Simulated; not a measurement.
How HfOs stores the work of compression

Level of theory: DFT PBE, scalar-relativistic, plane waves, PAW. Settings: 420 eV cutoff, 14×14×14 k-mesh, Gaussian smearing of 0.10 eV, no spin polarisation.

Reference structure (relaxed):

```
Hf Os
1.0
     3.26064    0.00000    0.00000
     0.00000    3.26064    0.00000
     0.00000    0.00000    3.26064
Hf Os
1 1
Direct
  0.00000 0.00000 0.00000
  0.50000 0.50000 0.50000
```

Cell and atoms were relaxed at each target pressure within the start's symmetry (Pm-3m), at zero temperature; other phases can be more stable under pressure. H = E + PV with P the target; E is the free energy at the smearing used, whose derivative the pressure is, per atom and counted from zero pressure.

Spin–orbit coupling is left out, which can shift energies with elements as heavy as these.

```
P (GPa) V (Å³/atom) E − E0 (meV) H − H0 (meV)
      0       17.333           0.0           0.0
      1       17.257           0.2         107.9
      4       17.031           3.7         428.9
     12       16.509          29.5        1266.0
     25       15.799         110.4        2575.7
     50       14.758         349.6        4955.3
     90       13.576         857.1        8483.0
```

Task: Thermodynamics gives dH/dP = V along a relaxed path. Integrate V over P by the trapezoid rule and compare with the computed enthalpies.

Result: With 1 eV/Å³ = 160.22 GPa, each step adds the mean volume times ΔP / 160.22:
```
P (GPa)  ∫V dP (meV) H − H0 (meV) difference (meV)
      1        107.9         107.9               0.0
      4        429.0         428.9               0.0
     12       1266.3        1266.0               0.3
     25       2577.1        2575.7               1.4
     50       4961.2        4955.3               5.8
     90       8498.1        8483.0              15.1
```

V(P) curves upward, so the trapezoid rule runs high; integrating a smooth curve through the same points puts that excess at about 14.7 meV at 90 GPa, against the 15.1 meV found.

Task: At 90 GPa, how much of the enthalpy change is stored energy and how much is the PV term?

Result: E rises by 857 meV/atom and PV is 90 × 13.576 / 160.22 = 7626 meV/atom, so PV makes 90 % of ΔH. So between rival structures at high pressure a small difference in volume can outweigh the difference in energy: 1 % of this volume is worth 76.3 meV/atom at this pressure.

Task: What bulk modulus do the lowest pressures give?

Result: From the pressures that the runs reached, -1.03 GPa (17.413 Å³) and 0.96 GPa (17.257 Å³), B = −ΔP/Δln V = 1.99 / 0.0090 = 222 GPa, a mean over that range.

Run times: 8 of the runs behind this (inputs of 2 atoms) took 11 to 91 s of wall time each (median 20 s), on one thread of Intel Xeon at 2.5 GHz (Skylake/Cascade Lake), where recorded. Of these: PBE cell relaxation, 91 s. Launch command of the longest: `dft run input.yaml --threads 1 --pin off --max-ram 2560MiB --backend cpu --events-out ev --progress --plain --runs-dir out`. Some hosts were shared with other jobs. The program was a development build.
